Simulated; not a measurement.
HoAs: predicting SCF behaviour

System: HoAs, a measured crystal structure (space group Fm-3m); the cell holds 2 atoms. Source: COD entry 1008984; it may be a high-temperature, high-pressure or metastable form.

```
Ho As
1.0
     0.00000    2.88450    2.88450
     2.88450    0.00000    2.88450
     2.88450    2.88450    0.00000
Ho As
1 1
Direct
  0.50000 0.50000 0.50000
  0.00000 0.00000 0.00000
```

Site labels below count the atoms in this order, from 1.

Level of theory: DFT, PBE, PAW, plane waves, scalar-relativistic (development build ahead of 0.2.0).

```yaml
Plane-wave_cutoff: 420 eV
k-point_mesh: 7×7×7 (Γ-centred)
Occupations: Gaussian smearing, 0.02 eV
Valence_electrons: 36
Spin: off
```

The starting density is a sum of atomic densities corrected by a trained network, so it is already close to self-consistency.

Spin–orbit coupling is left out, so orbital moments of the f shell are missing. A semilocal functional without U tends to delocalise d and f electrons. Spin is off, though the compound may be magnetic.

Default run: converged in 11 iterations, with no gap on the k-mesh. The search for lower states is off, and runs that name a mixer don't switch to direct minimisation.

Problem. Outcome with Anderson, β 0.5, history 8, no preconditioner (limit 60 iterations)?

Solution. Converged in 13 iterations: the same free energy.

Problem. Outcome with cutoff 60 eV (limit 60 iterations)?

Solution. Converged in 12 iterations: free energy shifted by +1017776 meV/atom, so these numbers say nothing of the material, pressure -638.8 GPa against 1.4.

Problem. What happens with Fermi–Dirac width 0.003 eV, no switch to direct minimisation (limit 60 iterations)?

Solution. Converged in 12 iterations: free energy shifted by +2.0 meV/atom, zero-width estimate shifted by +0.3 meV/atom.

Problem. Rank these settings by the iterations they needed, fewest first.
A. MSR1 mixing, preconditioner LDOS
B. Anderson, β 0.5, history 8, no preconditioner
C. Broyden, β 1.0, history 3, no preconditioner
D. default SCF settings

Solution. D (11), A (12), B (13), C (16).

Cost: 6 timed runs behind this (inputs of 2 atoms) took 0.19 to 0.51 s of wall time each (median 0.41 s), on 2 threads of AMD EPYC 9R45 (Zen 5). Launch command: `dft run input.yaml --threads 2 --pin off --max-ram 5120MiB --backend cpu --events-out ev --progress --plain --runs-dir out`. The hosts were shared, so the times are rough.
